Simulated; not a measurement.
# NbRh (P4/mmm): further runs

The runs below take NbRh through relaxation of cell and atoms, with RPBE, PBEsol+D4, RPBE+D3(BJ).

Program: an electronic-structure code. These are calculated values, not measurements. Logs are shortened: lines on timing, memory, paths and dates and some standing lists are left out, and cuts for length are marked.

### 1 Starting point

It takes space group P4/mmm (No. 123, tetragonal). The conventional cell has a = 2.842 Å, b = 2.842 Å, c = 3.809 Å, α = 90.00°, β = 90.00°, γ = 90.00°. Rh (site symmetry 4/mmm) has 8 Nb at 2.77 Å and 4 Rh at 2.84 Å as nearest neighbours. Nb (site symmetry 4/mmm) is surrounded by 8 Rh at 2.77 Å and 4 Nb at 2.84 Å.

### 2 Relaxation of cell and atoms, RPBE

Input file input.yaml:

```yaml
crystal:
  lattice:
    - [2.842, 0.0, 0.0]
    - [0.0, 2.842, 0.0]
    - [0.0, 0.0, 3.809]
  atoms:
    - { symbol: Rh, position: [0.5, 0.5, 0.5] }
    - { symbol: Nb, position: [0.0, 0.0, 0.0] }
hamiltonian:
  xc: rpbe
  pseudopotentials: { kind: paw }
kpoints:
  mp_grid: { grid: [9, 9, 7] }
scf:
  occupations: { method: fermi_dirac, width: 0.05 }
output:
  forces: true
  stress: true
  eigenvalues: true
relax:
  f_tol: 0.01
  max_steps: 40
  cell: { stress_tol: 0.05 }
```

Potentials or basis: built-in PAW.

On the command line:

```bash
> dft run input.yaml --threads 2 --pin off --max-ram 5632MiB --backend cpu --events-out ev --progress --plain --runs-dir out
```

What it wrote:

```text
Warning: RAYON_NUM_THREADS=2 ignored (pool sized by the plan → 2); use --threads N
Engine: dft, aarch64-unknown-linux-gnu
Pseudopotentials: kind: paw
Pseudopotential: Rh, paw, valence charge 17, recommended cutoff 420 eV (normal), Rh.paw
Pseudopotential: Nb, paw, valence charge 13, recommended cutoff 420 eV (normal), Nb.paw
Functional definition: RPBE
  parameter kappa = 0.804
  parameter beta = 0.06672455060314922
  exchange = rpbe_x(kappa = kappa, mu = beta*pi^2/3)
  correlation = pbe_c(beta = beta)
Crystal: 2 atoms, lattice volume = 30.765 Å³
Basis set: ecut = 420 eV, 617 PW (Γ), exchange–correlation on 40×40×54 points (8 copies of the dense FFT grid, shifted against one another)
Bands: 19, of which v1, the nominal top of the filled ones, is band 15 counted from 1 (14 counted from 0)
Symmetry: 16 space group operations
Space group: P4/mmm (ITA 123), of the structure as read, at distance tolerance 3.1e-5 Å
k-points: 60 of 567
Non-local potential: Rh, projectors of the file, l = 0: 3, l = 1: 2, l = 2: 2, l = 3: 1
Non-local potential: Nb, projectors of the file, l = 0: 3, l = 1: 2, l = 2: 2, l = 3: 1
PAW form: soft (Blöchl's): semilocal exchange-correlation on the pseudo side does not see the compensation charge
PAW frozen core: Rh, regenerated for the run's functional, and the local potential with it (the file was generated under x = pbe(κ = 0.804, μ = 0.2195149727645171), c = pbe(β = 0.06672455060314922))
PAW frozen core: Nb, regenerated for the run's functional, and the local potential with it (the file was generated under x = pbe(κ = 0.804, μ = 0.2195149727645171), c = pbe(β = 0.06672455060314922))
PAW one-centre angular grid: Rh, 590 points (default); XC on 64 Gauss nodes
PAW one-centre angular grid: Nb, 590 points (default); XC on 64 Gauss nodes
Initial density: superposition of atomic densities (neutral atoms: chi_scale 0, normalization atom), corrected by the library's trained network
Initial wavefunctions: pseudopotential atomic-orbital guess
Functional: x = rpbe, c = pbe(β = 0.06672455060314922)
SCF iter   1: F=—  HF=-10970.354962 eV  |F-HF|=—  |Δ(HF+E_count)|=         —  Δρ=1.26e-2  dr2=7.32e-2  ethr=1.77e-3  ⟨swp⟩=4.5  Hψ=4656  notcnv=0
preconditioner: auto → none  [metal: Δε(μ)=0.030 eV  Ē_g=5.304 eV  σ=0.050 eV  W_gap=0.15  n_scr=6 (ndim 8)  ℏωp=25.0 eV  f_vac=0.000  D(μ)=1.53/eV (n_scr^D=14)  sad-step TF]
SCF iter   2: F=—  HF=-10970.351738 eV  |F-HF|=—  |Δ(HF+E_count)|=   3.22e-3  Δρ=7.75e-3  dr2=3.25e-2  ethr=2.44e-4  ⟨swp⟩=1.1  Hψ=1628  notcnv=0
SCF iter   3: F=—  HF=-10970.348514 eV  |F-HF|=—  |Δ(HF+E_count)|=   3.22e-3  Δρ=1.51e-3  dr2=9.31e-4  ethr=1.08e-4  ⟨swp⟩=1.5  Hψ=1180  notcnv=0
SCF iter   4: F=—  HF=-10970.348413 eV  |F-HF|=—  |Δ(HF+E_count)|=   1.01e-4  Δρ=2.74e-4  dr2=1.23e-5  ethr=3.10e-6  ⟨swp⟩=2.0  Hψ=1460  notcnv=0
SCF iter   5: F=—  HF=-10970.348420 eV  |F-HF|=—  |Δ(HF+E_count)|=   7.11e-6  Δρ=7.30e-5  dr2=1.17e-6  ethr=4.08e-8  ⟨swp⟩=2.0  Hψ=1914  notcnv=0
SCF iter   6: F=-10970.348420 eV  HF=-10970.348420 eV  |F-HF|=2.26e-8  |Δ(HF+E_count)|=   8.56e-8  Δρ=1.43e-5  dr2=4.46e-8  ethr=3.33e-10  ⟨swp⟩=2.7  Hψ=4397  notcnv=0
SCF 1 converged in 6 iterations: F = -10970.348420 eV  dr2 = 4.46e-8
relax step   1: F+E_penalty+E_count = -10970.34842037 eV  Δ(F+E_penalty+E_count) = +0.000e0 eV  max|allowed force component| = 1.035e-29 eV/Å  Δτ_max = 0.0000 Å  P = +10.982 GPa  Ω = 30.765 Å³  (6 SCF iters, dr2 threshold 1.00e-7 eV, accepted)
Crystal: 2 atoms, lattice volume = 34.128 Å³
Basis set: ecut = 420 eV, 657 PW (Γ), exchange–correlation on 40×40×54 points (8 copies of the dense FFT grid, shifted against one another)
Initial density: handed on by an earlier stage of this run
Initial wavefunctions: those handed on with the density
iter 1 solved again at ethr=1.80e-3 eV; its pass at ethr=3.10e-3 eV (dr2=5.41e-1 eV) is discarded
SCF iter   1: F=—  HF=-10970.382212 eV  |F-HF|=—  |Δ(HF+E_count)|=         —  Δρ=2.88e-2  dr2=5.43e-1  ethr=1.80e-3  ⟨swp⟩=1.0  Hψ=6306  notcnv=0
preconditioner: auto → Kerker (q_TF=auto, 2.670 Å⁻¹)  [metal: Δε(μ)=0.061 eV  Ē_g=4.760 eV  σ=0.050 eV  W_gap=0.29  n_scr=14 (ndim 8)  ℏωp=23.8 eV  f_vac=0.000  D(μ)=1.69/eV (n_scr^D=14)]
[... 21 lines left out ...]
SCF 3 converged in 9 iterations: F = -10970.398832 eV  dr2 = 1.91e-12
relax step   3: F+E_penalty+E_count = -10970.39883234 eV  Δ(F+E_penalty+E_count) = -5.041e-2 eV  max|allowed force component| = 4.812e-29 eV/Å  Δτ_max = 0.0000 Å  P = -0.035 GPa  Ω = 32.238 Å³  energy of the carried Pulay correction = -7.693e-4 eV  (9 SCF iters, accepted)
Crystal: 2 atoms, lattice volume = 32.229 Å³
iter 1 solved again at ethr=9.90e-8 eV; its pass at ethr=3.10e-3 eV (dr2=2.97e-5 eV) is discarded
SCF iter   1: F=—  HF=-10970.398834 eV  |F-HF|=—  |Δ(HF+E_count)|=         —  Δρ=2.28e-4  dr2=2.59e-5  ethr=9.90e-8  ⟨swp⟩=2.0  Hψ=5817  notcnv=0
preconditioner: auto → none  [metal: Δε(μ)=0.094 eV  Ē_g=4.967 eV  σ=0.050 eV  W_gap=0.44  n_scr=6 (ndim 8)  ℏωp=24.5 eV  f_vac=0.000  D(μ)=1.45/eV (n_scr^D=14)]
SCF iter   2: F=—  HF=-10970.398853 eV  |F-HF|=—  |Δ(HF+E_count)|=   1.84e-5  Δρ=8.33e-5  dr2=2.97e-6  ethr=8.64e-8  ⟨swp⟩=1.0  Hψ=1141  notcnv=0
SCF iter   3: F=—  HF=-10970.398850 eV  |F-HF|=—  |Δ(HF+E_count)|=   2.90e-6  Δρ=2.10e-5  dr2=1.84e-7  ethr=9.91e-9  ⟨swp⟩=1.0  Hψ=1141  notcnv=0
iter 4 did not close the SCF: its close was put off for the readings that it lacked (scf_convergence_deferred on its scf_iter line)
SCF iter   4: F=-10970.398850 eV  HF=-10970.398850 eV  |F-HF|=2.41e-9  |Δ(HF+E_count)|=   2.18e-8  Δρ=4.28e-6  dr2=4.79e-9  ethr=6.12e-10  ⟨swp⟩=2.3  Hψ=1678  notcnv=0
iter 5 did not close the SCF: its close was put off for the readings that it lacked (scf_convergence_deferred on its scf_iter line)
SCF iter   5: F=-10970.398850 eV  HF=-10970.398850 eV  |F-HF|=7.64e-11  |Δ(HF+E_count)|=  9.35e-10  Δρ=1.37e-6  dr2=1.81e-10  ethr=1.60e-11  ⟨swp⟩=2.1  Hψ=1959  notcnv=0
SCF iter   6: F=-10970.398850 eV  HF=-10970.398850 eV  |F-HF|=7.28e-12  |Δ(HF+E_count)|=  9.46e-11  Δρ=2.31e-7  dr2=1.31e-11  ethr=1.00e-12  ⟨swp⟩=1.0  Hψ=2860  notcnv=0
SCF 4 converged in 6 iterations: F = -10970.398850 eV  dr2 = 1.31e-11
relax step   4: F+E_penalty+E_count = -10970.39884985 eV  Δ(F+E_penalty+E_count) = -1.751e-5 eV  max|allowed force component| = 2.682e-29 eV/Å  Δτ_max = 0.0000 Å  P = +0.014 GPa  Ω = 32.229 Å³  energy of the carried Pulay correction = -7.641e-4 eV  (6 SCF iters, dr2 threshold 2.53e-8 eV, accepted)
Initial wavefunctions: pseudopotential atomic-orbital guess (no wavefunctions were taken with the density)
iter 1 solved again at ethr=4.00e-8 eV; its pass at ethr=3.10e-3 eV (dr2=1.20e-5 eV) is discarded
SCF iter   1: F=—  HF=-10970.399460 eV  |F-HF|=—  |Δ(HF+E_count)|=         —  Δρ=3.62e-4  dr2=1.52e-6  ethr=4.00e-8  ⟨swp⟩=3.0  Hψ=7687  notcnv=0
preconditioner: auto → none  [metal: Δε(μ)=0.094 eV  Ē_g=4.968 eV  σ=0.050 eV  W_gap=0.44  n_scr=6 (ndim 8)  ℏωp=24.5 eV  f_vac=0.000  D(μ)=1.45/eV (n_scr^D=14)]
SCF iter   2: F=—  HF=-10970.399559 eV  |F-HF|=—  |Δ(HF+E_count)|=   9.89e-5  Δρ=1.79e-4  dr2=3.25e-7  ethr=5.08e-9  ⟨swp⟩=2.2  Hψ=2011  notcnv=0
SCF iter   3: F=—  HF=-10970.399584 eV  |F-HF|=—  |Δ(HF+E_count)|=   2.49e-5  Δρ=1.92e-5  dr2=2.06e-8  ethr=1.08e-9  ⟨swp⟩=2.4  Hψ=2018  notcnv=0
SCF iter   4: F=—  HF=-10970.399585 eV  |F-HF|=—  |Δ(HF+E_count)|=   2.47e-7  Δρ=3.55e-6  dr2=5.63e-10  ethr=6.87e-11  ⟨swp⟩=2.8  Hψ=2115  notcnv=0
SCF iter   5: F=—  HF=-10970.399585 eV  |F-HF|=—  |Δ(HF+E_count)|=   7.51e-9  Δρ=4.17e-7  dr2=3.53e-11  ethr=1.88e-12  ⟨swp⟩=2.7  Hψ=2064  notcnv=0
SCF iter   6: F=-10970.399585 eV  HF=-10970.399585 eV  |F-HF|=0.00e0  |Δ(HF+E_count)|=  3.64e-12  Δρ=5.13e-8  dr2=2.77e-13  ethr=1.00e-12  ⟨swp⟩=5.0  Hψ=4501  notcnv=0
SCF 5 converged in 6 iterations: F = -10970.399585 eV  dr2 = 2.77e-13
relax step   5: F+E_penalty+E_count = -10970.39958453 eV  Δ(F+E_penalty+E_count) = -7.347e-4 eV  max|allowed force component| = 1.018e-28 eV/Å  Δτ_max = 0.0000 Å  P = +0.010 GPa  Ω = 32.229 Å³  stress off target by 3.20e-2 GPa  SCF on the basis re-selected at this cell (its energy is not comparable with the rows above)  (6 SCF iters)
basis re-selected at this cell: Δ(F+E_penalty+E_count) = -7.347e-4 eV, ΔP = -0.005 GPa vs the last step (what re-selecting the basis moved, of the pressure what is left beyond the Pulay correction that the steps carried, after the strain that the cell walked since its last selection, with what the two solves' SCF thresholds leave and, on support functions, any second-order correction that the steps lacked; it is no measure of the basis error at this ecutwfc). This SCF's stress stands 3.20e-2 GPa from its target on what of the cell is left free (relax.cell.stress_tol is 5.00e-2 GPa) and its largest allowed force component is 1.02e-28 eV/Å (relax.f_tol is 1.00e-2 eV/Å): within both
SCF converged after 6 iterations
Free energy (F): -10970.399585 eV
Harris-Foulkes:  -10970.399585 eV  (|F-HF|=0.00e0)
Internal energy: -10970.386925 eV  (E = F + TS)
E sigma→0 (E₀):  -10970.393255 eV
Entropy (-TS):   -0.012660 eV (-6.330 meV/atom)
Fermi energy:    19.605039 eV
--- Per-component energies (eV) ---
  E_band       = -177.551699
  E_kinetic    = 967.212101
  E_local      = -2449.629165  (includes V_loc(G=0)·N_el)
  E_nonlocal   = 471.322066
  E_hartree    = 851.110434
  E_xc         = -398.161260
  E_vxc        = -491.780256  (∫ρ·V_xc dr)
  E_paw        = -6673.875401  (= ΣΔE_a)
  E_vpaw       = -376.898247  (= ΣTr[D̂ρ^β])
  E_aug_tail   = 0.000919  (compensation charges beyond the density's cutoff)
  E_ewald      = -3738.176579
  E_core_change = -0.190039  (= ΣΔE_core)
  E_smearing   = -0.012660  (= −TS)
  E_closure    = -0.000000  (closes the sum)
  Σ components = -10970.399585   (vs F -10970.399585, Δ=0.00e0)
--- Forces (eV/Å), atoms counted from 1 ---
  atom   1  Rh    -0.00000000    -0.00000000     0.00000000
  atom   2  Nb     0.00000000     0.00000000     0.00000000
  max |Σ_I F_I| component: 2.00e-28 eV/Å
--- Stress (GPa, compression-positive) ---
        0.030376       0.000000       0.000000
        0.000000       0.030376       0.000000
        0.000000       0.000000      -0.032023
  P = ⅓ Tr σ = 0.0096 GPa (0.096 kbar)
--- Band table (eV; the first three rows and the last of 60) ---
  k-point 0: bands = ["-58.7496", "-35.3136", "-26.6941", "-26.5175", "-26.5175", "-11.3851", "-10.8945", "-10.8945", "12.7740", "14.4819", "14.9614", "17.5466", "17.5466", "18.6713", "19.0243", "20.6871", "23.5345", "23.5345", "23.7280"]
  k-point 1: bands = ["-58.7496", "-35.3142", "-26.6925", "-26.5174", "-26.5174", "-11.3994", "-10.8954", "-10.8954", "13.0534", "14.6378", "15.0725", "17.6463", "17.6463", "18.4562", "19.0498", "20.3741", "23.0355", "23.1245", "23.1245"]
  k-point 2: bands = ["-58.7495", "-35.3154", "-26.6889", "-26.5170", "-26.5170", "-11.4314", "-10.8976", "-10.8976", "13.8237", "15.0252", "15.3779", "17.9060", "17.9060", "17.9290", "19.1088", "19.4577", "21.7557", "22.2880", "22.2880"]
  k-point 59: bands = ["-58.7187", "-35.1212", "-26.6898", "-26.6894", "-26.6560", "-11.6456", "-11.6446", "-11.2505", "15.7312", "16.1354", "16.4341", "16.5228", "17.9214", "18.0359", "18.6823", "20.2171", "22.2596", "24.7882", "27.8036"]
--- Relaxed structure (4 steps of the walk, 3 accepted, 1 SCFs on fresh bases) ---
  F+E_penalty+E_count = -10970.39958453 eV   max|allowed force component| = 1.018e-28 eV/Å   (the final SCF, on the basis selected at the relaxed cell)
  cell:  # Å, volume = 32.2287 Å³
    - [2.873417183395205, -2.1835083930565437e-35, 0.0]
    - [-2.1835083930565437e-35, 2.873417183395205, 0.0]
    - [0.0, 0.0, 3.903419762617648]
  atoms:
    - { symbol: Rh, position: [0.5000000000000001, 0.5000000000000001, 0.5000000000000001] }
    - { symbol: Nb, position: [3.970705759287108e-36, 1.0588548691432289e-36, 0.0] }
```

Run time: 6.5 s. Hardware: 2 threads of Arm Neoverse V1, shared host; peak memory 0.33 GiB.

What came out:

* Free energy: -10970.3996 eV
* Relaxed volume: 16.11 Å³/atom
* Relaxed cell: a = 2.873 Å, b = 2.873 Å, c = 3.903 Å, α = 90.00°, β = 90.00°, γ = 90.00°
* Space group after relaxing (to 0.05 Å): P4/mmm (No. 123)
* Energy gained by relaxing: 25.6 meV/atom
* Ionic steps: 4
* Pressure after relaxing: 0.0 GPa
* Band gap on the k mesh: none (metal or under the smearing width)

Step by step:
| step | energy change (eV) | largest force (eV/Å) | volume (Å³) |
| --- | --- | --- | --- |
| 1 | 0.0000 | 0.0000 | 30.77 |
| 2 | -0.0504 | 0.0000 | 32.24 |
| 3 | -0.0504 | 0.0000 | 32.23 |
| 4 | -0.0512 | 0.0000 | 32.23 |

Final structure:
```
Rh Nb
1.0
     2.87342    0.00000    0.00000
     0.00000    2.87342    0.00000
     0.00000    0.00000    3.90342
Rh Nb
1 1
Direct
  0.50000 0.50000 0.50000
  0.00000 0.00000 0.00000
```

Caveat: the plane-wave basis is chosen anew once the cell has moved, so the energies of steps on either side of that aren't comparable; the PAW data sets come from PBE, with cores solved anew for the run's functional, which leaves a small shift of forces and pressure. Zero-point motion and thermal expansion aren't in these numbers.

### 3 Relaxation of cell and atoms, PBEsol+D4

Edit input.yaml of step 2 so:

```diff
@@ -9,4 +9,5 @@
 hamiltonian:
-  xc: rpbe
+  xc: pbesol
   pseudopotentials: { kind: paw }
+  dispersion: d4
 kpoints:
```

Potentials or basis: built-in PAW.

On the command line:

```bash
> dft run input.yaml --threads 2 --pin off --max-ram 5632MiB --backend cpu --events-out ev --progress --plain --runs-dir out
```

What it wrote:

```text
Warning: RAYON_NUM_THREADS=2 ignored (pool sized by the plan → 2); use --threads N
[... 4 set-up lines as earlier in the session ...]
Functional definition: PBEsol
  exchange = pbesol_x
  correlation = pbesol_c
Crystal: 2 atoms, lattice volume = 30.765 Å³
[... 122 lines left out ...]
--- Forces (eV/Å), atoms counted from 1 ---
  atom   1  Rh    -0.00000000    -0.00000000     0.00000000
  atom   2  Nb     0.00000000     0.00000000     0.00000000
  max |Σ_I F_I| component: 1.87e-29 eV/Å
--- Stress (GPa, compression-positive) ---
        0.003002       0.000000       0.000000
        0.000000       0.003002       0.000000
        0.000000       0.000000       0.012690
  P = ⅓ Tr σ = 0.0062 GPa (0.062 kbar)
--- Band table (eV; the first three rows and the last of 60) ---
  k-point 0: bands = ["-57.4524", "-33.7380", "-25.4474", "-25.2223", "-25.2223", "-9.8492", "-9.2667", "-9.2667", "13.7745", "15.3226", "15.8300", "18.6978", "18.6978", "19.8865", "20.3675", "22.1134", "25.2772", "25.2772", "25.2974"]
  k-point 1: bands = ["-57.4524", "-33.7391", "-25.4445", "-25.2221", "-25.2221", "-9.8691", "-9.2682", "-9.2682", "14.0746", "15.4999", "15.9479", "18.8106", "18.8106", "19.6483", "20.3956", "21.7700", "24.5852", "24.8060", "24.8060"]
  k-point 2: bands = ["-57.4522", "-33.7416", "-25.4379", "-25.2215", "-25.2215", "-9.9137", "-9.2716", "-9.2716", "14.8915", "15.9555", "16.2708", "19.0701", "19.1053", "19.1053", "20.4609", "20.7896", "23.2196", "23.8581", "23.8581"]
  k-point 59: bands = ["-57.4097", "-33.4836", "-25.4450", "-25.4443", "-25.3961", "-10.2015", "-10.2006", "-9.6838", "16.7174", "17.1085", "17.5141", "17.6040", "19.0855", "19.2169", "19.9233", "21.6598", "23.7779", "26.6795", "29.6328"]
--- Relaxed structure (5 steps of the walk, 4 accepted, 1 SCFs on fresh bases) ---
  F+E_penalty+E_count = -10835.72335078 eV   max|allowed force component| = 9.565e-30 eV/Å   (the final SCF, on the basis selected at the relaxed cell)
  cell:  # Å, volume = 30.2049 Å³
    - [2.8089742471891124, -2.456446942188612e-35, 0.0]
    - [-2.456446942188612e-35, 2.8089742471891124, 0.0]
    - [0.0, 0.0, 3.828092979696641]
  atoms:
    - { symbol: Rh, position: [0.5, 0.5, 0.5] }
    - { symbol: Nb, position: [-1.0919440838039545e-36, 0.0, 0.0] }
```

It took 7.6 s on 2 threads of Arm Neoverse V1, shared host; peak memory 0.33 GiB.

Results:

```
Free energy                            : -10835.7234 eV
Relaxed volume                         : 15.10 Å³/atom
Relaxed cell                           : a = 2.809 Å, b = 2.809 Å, c = 3.828 Å, α = 90.00°, β = 90.00°, γ = 90.00°
Space group after relaxing (to 0.05 Å) : P4/mmm (No. 123)
Energy gained by relaxing              : 5.6 meV/atom
Ionic steps                            : 5
Pressure after relaxing                : 0.0 GPa
Band gap on the k mesh                 : none (metal or under the smearing width)
```

Step by step:
| step | energy change (eV) | largest force (eV/Å) | volume (Å³) |
| --- | --- | --- | --- |
| 1 | 0.0000 | 0.0000 | 30.77 |
| 2 | -0.0114 | 0.0000 | 30.24 |
| 3 | -0.0115 | 0.0000 | 30.21 |
| 4 | -0.0115 | 0.0000 | 30.20 |
| 5 | -0.0113 | 0.0000 | 30.20 |

Final structure:
```yaml
crystal:
  lattice:
    - [2.80897, 0.00000, 0.00000]
    - [0.00000, 2.80897, 0.00000]
    - [0.00000, 0.00000, 3.82809]
  atoms:
    - { symbol: Rh, position: [0.50000, 0.50000, 0.50000] }
    - { symbol: Nb, position: [0.00000, 0.00000, 0.00000] }
```

Levels at points of the mesh, in eV from the Fermi level:
| k point | band 12 | band 13 | band 14 | band 15 | band 16 | band 17 | band 18 | band 19 |
| --- | --- | --- | --- | --- | --- | --- | --- | --- |
| (0.00, 0.00, 0.00) | -2.24 | -2.24 | -1.05 | -0.57 | 1.18 | 4.34 | 4.34 | 4.36 |

Caveat: the plane-wave basis is chosen anew once the cell has moved, so the energies of steps on either side of that aren't comparable; pairwise dispersion overbinds metals, which lowers pressure and volume; the PAW data sets come from PBE, with cores solved anew for the run's functional, which leaves a small shift of forces and pressure.

[end of part 1 of 2]
